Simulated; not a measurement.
Crystal: TaCo3.

```
CELL_PARAMETERS angstrom
3.67000 0.00000 0.00000
0.00000 3.67000 0.00000
0.00000 0.00000 3.67000
ATOMIC_POSITIONS crystal
Ta 0.00000 0.00000 0.00000
Co 0.50000 0.50000 0.00000
Co 0.50000 0.00000 0.50000
Co 0.00000 0.50000 0.50000
```

* Program: an electronic-structure code
* Task: single point
* Functional: PBE
* Potentials or basis: built-in PAW
* Cutoff: 420 eV (not typed: the program's choice for these potentials)
* k mesh: 7 × 7 × 7
* Occupations: fermi-dirac, width 0.05 eV
* Spin: collinear spin, ferromagnetic start
* Starting moments: [0.0, 2.0, 2.0, 2.0] μB

On this cell: pressure -4.8 GPa; largest force zero by symmetry; net moment 1.47 μB per cell; site moments Ta -0.17; Co +0.61 μB; band gap on the k mesh none (metal or under the smearing width).

The same run follows on a disturbed copy (atoms moved at random, drawn with an rms of 0.05 Å):

```xyz
4
Lattice="3.6700 0.0000 0.0000 0.0000 3.6700 0.0000 0.0000 0.0000 3.6700" Properties=species:S:1:pos:R:3 pbc="T T T"
Ta   -0.0102    0.0007   -0.0034
Co    1.8076    1.8688   -0.0134
Co    1.8091    0.0031    1.8500
Co   -0.0292    1.8568    1.8103
```

Problem. What does the disturbed cell give?

Solution. The energy (extrapolated to zero smearing) moves by +2.6 meV/atom; pressure -4.7 GPa; largest force 0.289 eV/Å; net moment 1.48 μB per cell; site moments Ta -0.16; Co +0.62, +0.61 μB; band gap on the k mesh none (metal or under the smearing width).

Forces on the atoms (eV/Å):
```
Ta  -0.158  0.241 -0.020
Co   0.072 -0.252  0.058
Co   0.058  0.147 -0.208
Co   0.028 -0.137  0.170
```

Stress tensor (GPa, compression positive):
```
-4.67 -0.04 -0.03
-0.04 -4.68 -0.12
-0.03 -0.12 -4.67
```

Time and hardware: of two timed runs behind this (PBE single point; inputs of 4 atoms), the shorter needed 10 s of wall time and the longer 91 s, on 2 threads of Intel Xeon at 2.7 GHz. Launch command: `dft run input.yaml --threads 2 --pin off --max-ram 5120MiB --backend cpu --events-out ev --progress --plain --runs-dir out`. The hosts were shared with other jobs. The program was a development build.
